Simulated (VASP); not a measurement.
# CdTe (P6_3mc) in VASP: single point with PBEsol

Aim: the single point of CdTe with PBEsol.

Program: VASP 6.6.1. These are calculated values, not measurements. Logs are shortened: lines on timing, memory, paths and dates and some standing lists are left out, and cuts for length are marked.

## (1) The crystal as given

It takes space group P6_3mc (No. 186, hexagonal). Conventional cell: a = 4.633 Å, b = 4.633 Å, c = 7.602 Å, α = 90.00°, β = 90.00°, γ = 120.00°. Around Cd (site symmetry 3m) lie 4 Te at 2.84 to 2.85 Å. Around Te (site symmetry 3m) lie 4 Cd at 2.84 to 2.85 Å.

Measurements of this composition are mostly on another form, of space group No. 216.

## (2) Single point, PBEsol

INCAR reads:

```
SYSTEM = CdTe
ALGO = Fast
EDIFF = 1E-7
ENCUT = 520
GGA = PS
ISIF = 2
ISMEAR = 0
LASPH = .True.
LCHARG = .False.
LREAL = .False.
LWAVE = .False.
NBANDS = 26
NELM = 100
PREC = Accurate
SIGMA = 0.1
```

KPOINTS reads:

```
k-points
0
Gamma
  6 6 4
  0 0 0
```

POSCAR reads:

```
CdTe
1.0
    4.6332671542      0.0000000000      0.0000000000
   -2.3166335771      4.0125270580      0.0000000000
    0.0000000000      0.0000000000      7.6024321800
Cd Te
2 2
Direct
    0.3333333300      0.6666666700      0.0003645600
    0.6666666700      0.3333333300      0.5003645600
    0.3333333300      0.6666666700      0.3746354400
    0.6666666700      0.3333333300      0.8746354400
```

Potentials or basis: VASP PAW PBE potentials, release 64 (Cd, Te).

Launch:

```sh
cat potpaw_PBE.64/Cd/POTCAR potpaw_PBE.64/Te/POTCAR > POTCAR
mpirun -np 1 vasp_std > vasp.out
```

OUTCAR:

```text
SYSTEM = CdTe
   EDIFF = 1E-7
   ENCUT = 520
   GGA = PS
   ISIF = 2
   ISMEAR = 0
   LASPH = .True.
   LREAL = .False.
   NELM = 100
   PREC = Accurate

 ion  position               nearest neighbor table
   1  0.333  0.667  0.000-   4 2.84   4 2.84   4 2.84   3 2.85
   2  0.667  0.333  0.500-   3 2.84   3 2.84   3 2.84   4 2.85
   3  0.333  0.667  0.375-   2 2.84   2 2.84   2 2.84   1 2.85
   4  0.667  0.333  0.875-   1 2.84   1 2.84   1 2.84   2 2.85

  LATTYP: Found a hexagonal cell.
 ALAT       =     4.6332671542
 C/A-ratio  =     1.6408361372

  Lattice vectors:

 A1 = (   4.6332671542,   0.0000000000,   0.0000000000)
 A2 = (  -2.3166335771,   4.0125270580,   0.0000000000)
 A3 = (   0.0000000000,   0.0000000000,   7.6024321800)

Analysis of symmetry for initial positions (statically):
=====================================================================
 Subroutine PRICEL returns:
 Original cell was already a primitive cell.

 Routine SETGRP: Setting up the symmetry group for a
 hexagonal supercell.

 Subroutine GETGRP returns: Found 12 space group operations
 (whereof  6 operations were pure point group operations)
 out of a pool of 24 trial point group operations.

The static configuration has the point symmetry C_3v.
 The point group associated with its full space group is C_6v.

Analysis of symmetry for dynamics (positions and initial velocities):
=====================================================================
 Subroutine PRICEL returns:
 Original cell was already a primitive cell.

 Routine SETGRP: Setting up the symmetry group for a
 hexagonal supercell.

 Subroutine GETGRP returns: Found 12 space group operations
 (whereof  6 operations were pure point group operations)
 out of a pool of 24 trial point group operations.

The dynamic configuration has the point symmetry C_3v.
 The point group associated with its full space group is C_6v.

 Subroutine INISYM returns: Found 12 space group operations
 (whereof  6 operations are pure point group operations),
 and found     1 'primitive' translations

----------------------------------------------------------------------------------------

                                     Primitive cell

  volume of cell :     141.3377

  direct lattice vectors                    reciprocal lattice vectors
     4.633267154  0.000000000  0.000000000     0.215830421  0.124609752  0.000000000
    -2.316633577  4.012527058  0.000000000     0.000000000  0.249219503  0.000000000
     0.000000000  0.000000000  7.602432180     0.000000000  0.000000000  0.131536852

  length of vectors
     4.633267154  4.633267154  7.602432180     0.249219503  0.249219503  0.131536852

  position of ions in fractional coordinates (direct lattice)
     0.333333330  0.666666670  0.000364560
     0.666666670  0.333333330  0.500364560
     0.333333330  0.666666670  0.374635440
     0.666666670  0.333333330  0.874635440

  ion indices of the primitive-cell ions
   primitive index   ion index
                 1           1
                 2           2
                 3           3
                 4           4

----------------------------------------------------------------------------------------

 KPOINTS: k-points

Automatic generation of k-mesh.
 Grid dimensions read from file:
 generate k-points for:    6    6    4

 Generating k-lattice:

  Cartesian coordinates                     Fractional coordinates (reciprocal lattice)
     0.035971737  0.020768292  0.000000000     0.166666667 -0.000000000  0.000000000
     0.000000000  0.041536584  0.000000000     0.000000000  0.166666667  0.000000000
     0.000000000  0.000000000  0.032884213     0.000000000  0.000000000  0.250000000

  Length of vectors
     0.041536584  0.041536584  0.032884213

  Shift w.r.t. Gamma in fractional coordinates (k-lattice)
     0.000000000  0.000000000  0.000000000

 Subroutine IBZKPT returns following result:
 ===========================================

 Found     21 irreducible k-points:

 Following reciprocal coordinates:
            Coordinates               Weight
  0.000000  0.000000  0.000000      1.000000
  0.166667  0.000000  0.000000      6.000000
  0.333333  0.000000  0.000000      6.000000
  0.500000  0.000000  0.000000      3.000000
  0.166667  0.166667  0.000000      6.000000
  0.333333  0.166667  0.000000     12.000000
[... 13 lines left out ...]
  0.333333  0.166667  0.500000     12.000000
  0.333333  0.333333  0.500000      2.000000
   k-points           NKPTS =     21   k-points in BZ     NKDIM =     21   number of bands    NBANDS=     26
   number of dos      NEDOS =    301   number of ions     NIONS =      4
   total plane-waves  NPLWV =  77760
   dimension x,y,z NGX =    36 NGY =   36 NGZ =   60
   dimension x,y,z NGXF=    72 NGYF=   72 NGZF=  120
   ions per type =               2   2
   NGX,Y,Z   is equivalent  to a cutoff of  12.92, 12.92, 13.12 a.u.
   NGXF,Y,Z  is equivalent  to a cutoff of  25.83, 25.83, 26.24 a.u.
 SYSTEM =  CdTe
   PREC   = accura    normal or accurate (medium, high low for compatibility)
   ISTART =      0    job   : 0-new  1-cont  2-samecut
   ICHARG =      2    charge: 1-file 2-atom 10-const
   ISPIN  =      1    spin polarized calculation?
   LNONCOLLINEAR =      F non collinear calculations
   LSORBIT =      F    spin-orbit coupling
   LASPH  =      T    aspherical Exc in radial PAW
   ENCUT  =  520.0 eV  38.22 Ry    6.18 a.u.   8.61  8.61 14.14*2*pi/ulx,y,z
   NELM   =    100;   NELMIN=  2; NELMDL= -5     # of ELM steps
   EDIFF  = 0.1E-06   stopping-criterion for ELM
   LREAL  =      F    real-space projection
   EDIFFG = 0.1E-05   stopping-criterion for IOM
   NSW    =      0    number of steps for IOM
   IBRION =     -1    ionic relax: 0-MD 1-quasi-New 2-CG
   NFREE  =      0    steps in history (QN), initial steepest desc. (CG)
   ISIF   =      2    stress and relaxation
   ISYM   =      2    0-nonsym 1-usesym 2-fastsym
   POTIM  = 0.5000    time-step for ionic-motion
   TEBEG  =    0.0;   TEEND  =   0.0 temperature during run
   PSTRESS=    0.0 pullay stress
   NELECT =      36.0000    total number of electrons
   NUPDOWN=      -1.0000    fix difference up-down
   EMIN   =  10.00;   EMAX   =-10.00  energy-range for DOS
   EFERMI =   0.00;   METHOD = LEGACY
   ISMEAR =     0;   SIGMA  =   0.10  broadening in eV -4-tet -1-fermi 0-gaus
   EFERMI_NEDOS =   21; number of points for ismear=-14 and -15
   IALGO  =     68    algorithm
   IMIX   =      4    mixing-type and parameters
     AMIX     =   0.40;   BMIX     =  1.00
     AMIX_MAG =   1.60;   BMIX_MAG =  1.00
  volume/ion in A,a.u.               =      35.33       238.45
  Fermi-wavevector in a.u.,A,eV,Ry     =   1.037743  1.961049 14.652250  1.076910
  Thomas-Fermi vector in A             =   2.172195
   LORBIT       =      0    0 simple, 1 ext, 2 COOP (PROOUT), +10 PAW based schemes
   GGA     = PS    functional components
   LHFCALC =     F    Hartree Fock is set to
   AEXX    =    0.0000 exact exchange contribution
   IVDW    =     0    specifies the selected vdW correction
   LEPSILON=     F    determine dielectric tensor
   LRPA    =     F    only Hartree local field effects (RPA)
 non-spin polarized calculation
 RMM-DIIS sequential band-by-band and
 Gauss-broadening in eV      SIGMA  =   0.10
  energy-cutoff  :      520.00
  volume of cell :      141.34
 maximum number of plane-waves:      3839
 NGX is ok and might be reduce to    36
   NGX = 17   NGY = 17   NGZ = 29

 number of electron      36.0000005 magnetization

 Free energy of the ion-electron system (eV)
  ---------------------------------------------------
  ext. energy  EPLUGINS =         0.00000000
  ---------------------------------------------------
  free energy    TOTEN  =       -10.94604129 eV

  energy without entropy =      -10.94604108  energy(sigma->0) =      -10.94604118

 E-fermi :   2.1980     XC(G=0):  -8.6074

 val. band max:        1.8996754816   @ k =   0.0000   0.0000   0.0000
 cond. band min:       2.4849249935   @ k =   0.0000   0.0000   0.0000
 fundamental gap:      0.5852495119
 Fermi energy:         2.1979523592

 k-point     1 :       0.0000    0.0000    0.0000
  band No.  band energies     occupation
      1      -9.1253      2.00000
      2      -8.7522      2.00000
      3      -6.2523      2.00000
      4      -6.2462      2.00000
      5      -6.2462      2.00000
      6      -6.2036      2.00000
[... 18 lines left out ...]
     25       7.5446      0.00000
     26       9.0828      0.00000

 k-point     2 :       0.1667    0.0000    0.0000
  band No.  band energies     occupation
      1      -9.0413      2.00000
      2      -8.7158      2.00000
      3      -6.2360      2.00000
      4      -6.2297      2.00000
      5      -6.1893      2.00000
      6      -6.1810      2.00000
[... 18 lines left out ...]
     25       8.2052      0.00000
     26       8.3073      0.00000

 k-point     3 :       0.3333    0.0000    0.0000
  band No.  band energies     occupation
      1      -8.8605      2.00000
      2      -8.6549      2.00000
      3      -6.2075      2.00000
      4      -6.2024      2.00000
      5      -6.1373      2.00000
      6      -6.1351      2.00000
[... 18 lines left out ...]
     25       8.5983      0.00000
     26       9.0148      0.00000

 k-point     4 :       0.5000    0.0000    0.0000
  band No.  band energies     occupation
      1      -8.7552      2.00000
      2      -8.6399      2.00000
      3      -6.1961      2.00000
      4      -6.1925      2.00000
      5      -6.1170      2.00000
      6      -6.1063      2.00000
[... 18 lines left out ...]
     25       9.0869      0.00000
     26      10.0492      0.00000
[... 409 lines left out ...]
      1      -8.7808      2.00000
      2      -8.7808      2.00000
      3      -6.1874      2.00000
      4      -6.1874      2.00000
      5      -6.1748      2.00000
      6      -6.1748      2.00000
[... 18 lines left out ...]
     25       8.1339      0.00000
     26       8.1339      0.00000

 k-point    20 :       0.3333    0.1667    0.5000
  band No.  band energies     occupation
      1      -8.6902      2.00000
      2      -8.6902      2.00000
      3      -6.1687      2.00000
      4      -6.1687      2.00000
      5      -6.1558      2.00000
      6      -6.1558      2.00000
[... 18 lines left out ...]
     25       8.6813      0.00000
     26       8.6813      0.00000

 k-point    21 :       0.3333    0.3333    0.5000
  band No.  band energies     occupation
      1      -8.6613      2.00000
      2      -8.6613      2.00000
      3      -6.1581      2.00000
      4      -6.1581      2.00000
      5      -6.1543      2.00000
      6      -6.1543      2.00000
[... 18 lines left out ...]
     25       9.1395      0.00000
     26       9.1453      0.00000

------------------------ aborting loop because EDIFF is reached ----------------------------------------

  FORCE on cell =-STRESS in cart. coord.  units (eV):
  Direction    XX          YY          ZZ          XY          YZ          ZX
  --------------------------------------------------------------------------------------
  -------------------------------------------------------------------------------------
  Total       -0.9625447     -0.9625447     -1.0130846      0.0000000      0.0000000     -0.0000000
  in kB      -10.9112272    -10.9112272    -11.4841383      0.0000000      0.0000000     -0.0000000
  external PRESSURE =     -11.1021976 kB  Pullay stress =       0.0000000 kB

 VOLUME and BASIS-vectors are now :
 -----------------------------------------------------------------------------
  energy-cutoff  :      520.00
  volume of cell :      141.34
      direct lattice vectors                 reciprocal lattice vectors
     4.633267154  0.000000000  0.000000000     0.215830421  0.124609752  0.000000000
    -2.316633577  4.012527058  0.000000000     0.000000000  0.249219503  0.000000000
     0.000000000  0.000000000  7.602432180     0.000000000  0.000000000  0.131536852

 POSITION                                       TOTAL-FORCE (eV/Angst)
 -----------------------------------------------------------------------------------
     -0.00000      2.67502      0.00277        -0.000000      0.000000     -0.003227
      2.31663      1.33751      3.80399         0.000000     -0.000000     -0.003227
     -0.00000      2.67502      2.84814        -0.000000     -0.000000      0.003227
      2.31663      1.33751      6.64936         0.000000     -0.000000      0.003227
 -----------------------------------------------------------------------------------
    total drift:                               -0.000013      0.000007     -0.000248

  FREE ENERGIE OF THE ION-ELECTRON SYSTEM (eV)
  ---------------------------------------------------
  free  energy   TOTEN  =       -10.9460412907 eV

  energy  without entropy=      -10.9460410791  energy(sigma->0) =      -10.94604118
```

Wall time 90 s (1 thread of Intel Xeon Platinum 8488C (Sapphire Rapids), shared host); peak memory 0.3 GiB.

What came out:

```
Free energy            : -10.9460 eV
Pressure               : -1.1 GPa
Largest force          : 0.003 eV/Å
Band gap on the k mesh : 0.59 eV, direct
```

Forces in eV/Å, atoms in the order of the input:
```
Cd   0.000  0.000 -0.003
Cd   0.000  0.000 -0.003
Te   0.000  0.000  0.003
Te   0.000  0.000  0.003
```

Caveat: the PAW data sets were made with another functional, which shifts forces and pressure a little; spin-orbit coupling is left out, which moves the levels of the heavy elements. PBEsol gaps usually lie below the measured ones, often by a third to a half.
